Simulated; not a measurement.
## Band structure of Al

```
CELL_PARAMETERS angstrom
-1.59122 1.59122 1.59122
1.59122 -1.59122 1.59122
1.59122 1.59122 -1.59122
ATOMIC_POSITIONS crystal
Al 0.00000 0.00000 0.00000
```

Conventional cell: a = 3.182 Å, b = 3.182 Å, c = 3.182 Å, α = 90.00°, β = 90.00°, γ = 90.00°. Around Al (atom 1) lie 8 Al at 2.76 Å.

The cell is the one relaxed in the Materials Project (mp-998860), not relaxed further here; entries there can be hypothetical.

Theory: DFT, r2SCAN, all-electron LAPW, scalar-relativistic.

Settings: a Γ-centred 18×18×18 k mesh, Fermi–Dirac smearing of 0.08 eV, basis error target 0.5 meV/atom, no spin polarisation.

Points in fractions of the reciprocal vectors of this cell: Γ (0, 0, 0), H (0.5, -0.5, 0.5), N (0, 0, 0.5), P (0.25, 0.25, 0.25). The path joins them by straight lines in the order Γ–H–N–Γ–P–H–P–N; legs that retrace an earlier one aren't tabulated. Energies are in eV from the Fermi level.

(1) Is there a gap?

(2) List the levels between -20 and 2.5 eV at the symmetry points.

Answers

(1) none: with an odd electron count and no spin polarisation the bands can't all be full, a metal in this set-up (spin order or a larger cell could open a gap).

(2) 
Γ: -12.07
H: 2.02 (×3)
N: -4.84, -4.06
P: -1.22 (×3), 0.91

Timing: the run behind this took 8 s on one thread (processor not recorded). Launch command: `dft run input.yaml --threads 1 --pin off --max-ram 2048MiB --backend cpu --events-out ev --progress --plain --runs-dir out`. The program was a development build.
